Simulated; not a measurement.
Ideal shear of a crystal plane in BeI2

These are results of DFT PBE+D3(BJ), scalar-relativistic, plane waves, PAW, not measurements. Cutoff 420 eV, Γ-centred 4×4×2 k-points, Gaussian smearing of 0.05 eV. No spin polarisation. Energies are free energies at this smearing, counted from the undisturbed cell; pressure is positive in compression.

The undisturbed cell (relaxed at this level; it needn't be the usual structure):

```yaml
crystal:
  lattice:
    - [0.00000, 0.00000, -5.96142]
    - [-5.95787, 0.00000, 0.00000]
    - [0.00000, 11.23076, 0.00000]
  atoms:
    - { symbol: Be, position: [0.25000, 0.50000, 0.25000] }
    - { symbol: Be, position: [0.75000, 0.00000, 0.75000] }
    - { symbol: Be, position: [0.75000, 0.50000, 0.25000] }
    - { symbol: Be, position: [0.25000, 0.00000, 0.75000] }
    - { symbol: I, position: [0.50000, 0.27469, 0.36929] }
    - { symbol: I, position: [0.00000, 0.77469, 0.86929] }
    - { symbol: I, position: [0.00000, 0.22531, 0.63071] }
    - { symbol: I, position: [0.50000, 0.72531, 0.13071] }
    - { symbol: I, position: [0.00000, 0.27469, 0.13071] }
    - { symbol: I, position: [0.50000, 0.77469, 0.63071] }
    - { symbol: I, position: [0.50000, 0.22531, 0.86929] }
    - { symbol: I, position: [0.00000, 0.72531, 0.36929] }
```

The cut lies on the cell's a–b face, a (0 1 0) plane (indices in the standard cell, whose axes needn't be the Cartesian ones shown) of area 35.52 Å², between layers 2.94 Å apart. Vector c is tilted by f times 1·a − 1·b (length 8.428 Å) with the atoms' Cartesian places fixed: one unrelaxed fault a cell. The traction is dγ/du, the slope of γ against the slip u in Å. Some rows repeat others by symmetry and weren't run.

```csv
f,γ (mJ/m²),traction (GPa)
0.0000,0,0.0
0.0833,43,1.2
0.1667,142,1.4
0.2500,209,0.3
0.3333,174,-1.2
0.4167,81,-1.2
0.5000,34,0.0
0.5833,81,1.2
0.6667,174,1.2
0.7500,209,-0.3
0.8333,142,-1.4
0.9167,43,-1.2
```

Task: Read off the first barrier and the stress needed to climb it, and compare with Frenkel's sinusoid.

Result: The traction changes sign between f = 0.250 and 0.333, so by linear interpolation the first maximum lies at f = 0.266, a slip of 2.24 Å, with γ ≈ 211 mJ/m², which stands in for the unstable fault energy γ_us, and the steepest sampled slope before it is 1.4 GPa. A sinusoid γ = γ_us sin²(πu/λ) with its maximum there has λ = 4.48 Å and a largest slope πγ_us/λ = 1.5 GPa (1 mJ/m² per Å = 0.01 GPa).

Task: Is there a metastable fault on this line?

Result: The samples dip to a local minimum of 34 mJ/m² at f = 0.500. If it survives relaxation and slip across the line, it is a planar fault that lets a dislocation split into partials, more widely the lower its energy (an antiphase boundary, where the slip puts unlike atoms in each other's places).

The cut is rigid; relaxing the faces lowers these energies and usually the stresses.

Cost: 7 runs of about 3 core-minutes in all, on Intel Xeon (Ice Lake) (shared hosts).